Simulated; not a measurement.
Zr8O15: frames of a relaxation, V_O, charge +2, atoms relaxed at the host's cell

Level of theory: PBEsol, collinear spin, scalar-relativistic; plane waves to 420 eV (PAW set soft_2), k-mesh 2×2×2 shifted by half a step.

Positions in Å and forces in eV/Å; free energies count from the last frame, uniform background for the charge.

```
23
Lattice="-4.251 0.000 -5.215 5.128 5.211 -0.007 5.128 -5.211 -0.007" Properties=species:S:1:pos:R:3:forces:R:3 pbc="T T T" step=1 dE=0.378eV
Zr    3.824   -0.240   -1.087   -1.466   -1.196   -0.020
Zr    9.031   -0.223   -1.118    0.318   -0.053    0.063
Zr    4.386   -2.391   -3.730    0.067    0.178   -0.112
Zr    4.313    2.823   -3.704   -0.161    0.178    0.172
Zr    1.738   -2.795   -1.581    0.452    1.648   -0.631
Zr    1.687    2.399   -1.521   -0.129    0.079    0.156
Zr   -3.018    0.236   -4.120   -0.031   -0.265   -0.271
Zr    2.150    0.159   -4.063    0.637   -0.468    1.573
O     0.465    0.923   -0.800    0.051    0.065   -0.017
O     0.857   -3.560   -3.325   -0.093   -0.107    0.549
O     0.965    1.739   -3.467    0.263   -0.416   -0.640
O    -1.424    1.338   -5.123    0.398   -0.086   -0.181
O     3.521    1.337   -5.179   -1.064   -0.364   -0.178
O     2.736   -1.293   -2.688    0.036    0.041    0.250
O     2.784    3.947   -2.736    0.080   -0.096   -0.026
O     3.254   -3.933   -2.522   -0.132    0.170    0.049
O     3.276    1.249   -2.490    0.104   -0.373   -0.094
O     2.332   -1.329   -0.111    0.407    0.095   -0.478
O     7.449   -1.334   -0.110   -0.294    0.239    0.077
O     5.125   -1.643   -1.838   -0.206    0.597    0.262
O     5.075    3.438   -1.791    0.402   -0.542    0.055
O     5.520   -0.854   -4.442   -0.065   -0.049    0.032
O     0.428   -0.866   -4.444    0.426    0.726   -0.589
```

```
23
Lattice="-4.251 0.000 -5.215 5.128 5.211 -0.007 5.128 -5.211 -0.007" Properties=species:S:1:pos:R:3:forces:R:3 pbc="T T T" step=3 dE=0.030eV
Zr    3.778   -0.278   -1.079    0.049   -0.049    0.235
Zr    9.032   -0.216   -1.118   -0.038    0.034    0.026
Zr    4.420   -2.392   -3.742    0.118   -0.144   -0.038
Zr    4.308    2.815   -3.707   -0.019    0.022    0.207
Zr    1.747   -2.741   -1.612   -0.053    0.008    0.062
Zr    1.688    2.416   -1.520   -0.063    0.129    0.094
Zr   -3.015    0.240   -4.121   -0.009    0.064    0.010
Zr    2.169    0.128   -3.994    0.071    0.269   -0.154
O     0.467    0.938   -0.800   -0.019    0.031    0.025
O     0.823   -3.600   -3.277   -0.041   -0.031    0.026
O     0.998    1.733   -3.501   -0.114    0.044   -0.030
O    -1.397    1.333   -5.132    0.011    0.031   -0.014
O     3.399    1.322   -5.202   -0.198   -0.096   -0.056
O     2.776   -1.309   -2.674   -0.073   -0.124    0.105
O     2.797    3.946   -2.740    0.070   -0.064   -0.026
O     3.257   -3.912   -2.526    0.049   -0.063   -0.053
O     3.285    1.224   -2.477   -0.019    0.002   -0.114
O     2.327   -1.332   -0.118    0.089    0.046   -0.035
O     7.439   -1.322   -0.094    0.022   -0.105   -0.030
O     5.140   -1.597   -1.840    0.113   -0.038   -0.012
O     5.073    3.425   -1.792    0.068   -0.029   -0.058
O     5.526   -0.846   -4.451   -0.012    0.019   -0.086
O     0.438   -0.845   -4.468    0.000    0.046   -0.083
```

```
23
Lattice="-4.251 0.000 -5.215 5.128 5.211 -0.007 5.128 -5.211 -0.007" Properties=species:S:1:pos:R:3:forces:R:3 pbc="T T T" step=7 dE=0.000eV
Zr    3.792   -0.282   -1.076    0.010   -0.020   -0.004
Zr    9.024   -0.207   -1.116   -0.004   -0.005    0.009
Zr    4.424   -2.401   -3.747   -0.006    0.014   -0.002
Zr    4.317    2.826   -3.683    0.002   -0.006   -0.010
Zr    1.748   -2.742   -1.613    0.012   -0.001    0.016
Zr    1.676    2.425   -1.509    0.000    0.006    0.005
Zr   -3.026    0.246   -4.117   -0.001   -0.004    0.006
Zr    2.171    0.136   -3.991   -0.002   -0.009   -0.009
O     0.401    1.027   -0.722   -0.004   -0.002   -0.006
O     0.767   -3.680   -3.188    0.006    0.007    0.001
O     0.964    1.694   -3.474   -0.005    0.002    0.005
O    -1.404    1.321   -5.136   -0.003    0.008    0.003
O     3.351    1.303   -5.222   -0.006    0.005   -0.007
O     2.787   -1.319   -2.672    0.002    0.003   -0.002
O     2.806    3.936   -2.737    0.010    0.002    0.000
O     3.254   -3.911   -2.538   -0.007    0.002   -0.002
O     3.269    1.234   -2.479   -0.004    0.000    0.006
O     2.348   -1.334   -0.111   -0.009   -0.004   -0.007
O     7.461   -1.335   -0.094    0.007   -0.008    0.002
O     5.172   -1.564   -1.881   -0.005    0.002    0.003
O     5.135    3.525   -1.865    0.000    0.002   -0.001
O     5.569   -0.903   -4.508    0.003   -0.002   -0.005
O     0.469   -0.868   -4.506    0.006    0.008    0.000
```

Caveats: a moment set at the start was lost.

Cost: 5 timed runs behind this needed 1.1 to 47 s of wall time each (median 11 s), on 8 threads of Intel Xeon Platinum 8581C (Emerald Rapids). For example: PBEsol single point (24 atoms), 1.1 s; PBEsol cell relaxation (12 atoms), 11 s; PBEsol relaxation (23 atoms), 22 s; PBEsol phonon run, 47 s. Launch command: `dft run input.yaml --threads 8 --pin off --max-ram 16384MiB --backend cpu --events-out ev --progress --plain --runs-dir out`. This isn't a like-for-like benchmark. The machines were shared, and the program was a development build.
